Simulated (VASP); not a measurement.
# Density of states: which k mesh is enough?

VASP 6.6.1, density of states. Wanted: density of states by 0.5 eV bins within 8 %; centre of the states within 12 eV below the valence top within 0.03 eV; states at the Fermi level within 8 %.

For each material the setting was tightened step by step while the others stayed fixed. A value counts as enough if it and every tighter one keep the quantity within half of the tolerance of the tightest run.

In 5 of the 9 materials the density of states by 0.5 eV bins asks for a tighter value than the centre of the states within 12 eV below the valence top, and in 4 both need the same.

| Material | Functional | Density of states by 0.5 eV bins: mesh (spacing, 1/Å) | Centre of the states within 12 eV below the valence top: mesh (spacing, 1/Å) | States at the Fermi level: mesh (spacing, 1/Å) |
|---|---|---|---|---|
| Rb (Im-3m) | LDA | 14 × 14 × 14 (0.11) | 11 × 11 × 11 (0.14) | 14 × 14 × 14 (0.11) |
| Cd (Im-3m) | RPBE | 21 × 21 × 21 (0.12) | 21 × 21 × 21 (0.12) | 17 × 17 × 17 (0.15) |
| CoO (Fm-3m) | LDA+U | 22 × 22 × 22 (0.12) | 10 × 10 × 10 (0.26) | 8 × 8 × 8 (0.32) |
| Be (P6_3/mmc) | LDA | 22 × 22 × 12 (0.15) | 22 × 22 × 12 (0.15) | 27 × 27 × 15 (0.12) |
| Re (Fm-3m) | AM05 | 19 × 19 × 19 (0.15) | 10 × 10 × 10 (0.28) | 28 × 28 × 28 (0.10) |
| Al (Fm-3m) | r2SCAN | 18 × 18 × 18 (0.15) | 15 × 15 × 15 (0.18) | 18 × 18 × 18 (0.15) |
| W (Im-3m) | AM05 | 19 × 19 × 19 (0.15) | 11 × 11 × 11 (0.26) | 24 × 24 × 24 (0.12) |
| Nb (Fm-3m) | LDA | 12 × 12 × 12 (0.21) | 12 × 12 × 12 (0.21) | 18 × 18 × 18 (0.14) |
| Ni (Fm-3m) | PBEsol+U | 9 × 9 × 9 (0.35) | 9 × 9 × 9 (0.35) | 15 × 15 × 15 (0.21) |

The spacing is the largest over the three reciprocal axes, with the factor 2π.

## The tuned input of one series: Nb (Fm-3m), density of states

LDA; PAW potentials Nb_sv (LDA set).

INCAR.step1:
```
SYSTEM = Nb
  GGA = CA
  ISMEAR = 1
  SIGMA = 0.1
  LWAVE = .False.
  LCHARG = .True.
  NBANDS = 20
  PREC = Normal
  LASPH = .True.
  LREAL = .False.
  ALGO = Normal
  EDIFF = 0.001
  NELM = 120
  GGA_COMPAT = .False.
  ENCUT = 240
  LMAXMIX = 4
```

INCAR.step2, as INCAR.step1 but for:
```
- ISMEAR = 1
- SIGMA = 0.1
- LCHARG = .True.
+ ISMEAR = -5
+ LCHARG = .False.
+ NEDOS = 501
+ LORBIT = 11
+ EMIN = -6.2603
+ EMAX = 18.7397
+ ICHARG = 11
```

KPOINTS.step1:
```
k-points
0
Gamma
  12 12 12
```

KPOINTS.step2:
```
Automatic mesh
0
Gamma
  18 18 18
  0 0 0
```

POSCAR:
```
Nb
1.0
    0.0000000000      2.1150000000      2.1150000000
    2.1150000000      0.0000000000      2.1150000000
    2.1150000000      2.1150000000      0.0000000000
Nb
1
Direct
    0.0000000000      0.0000000000      0.0000000000
```

Commands (each step's output is kept before the next begins):
```
cat potpaw_LDA.64/Nb_sv/POTCAR > POTCAR
cp INCAR.step1 INCAR
cp KPOINTS.step1 KPOINTS
mpirun -np 1 vasp_std > vasp.out
cp INCAR.step2 INCAR
cp KPOINTS.step2 KPOINTS
mpirun -np 1 vasp_std > vasp.out
```

Wall times: LDA relaxation (3 runs), 4.3 to 8.4 min each on one MPI rank; AM05 relaxation (2 runs), 7 to 8.7 min each on one MPI rank; RPBE relaxation, 8.2 min on one MPI rank; PBEsol+U relaxation, 25 min on one MPI rank; r2SCAN relaxation, 27 min on one MPI rank; LDA+U relaxation (2 atoms), 51 min on 2 MPI ranks. They ran on various AMD EPYC and Intel Xeon processors. This isn't a like-for-like benchmark. The hosts were shared with other jobs.
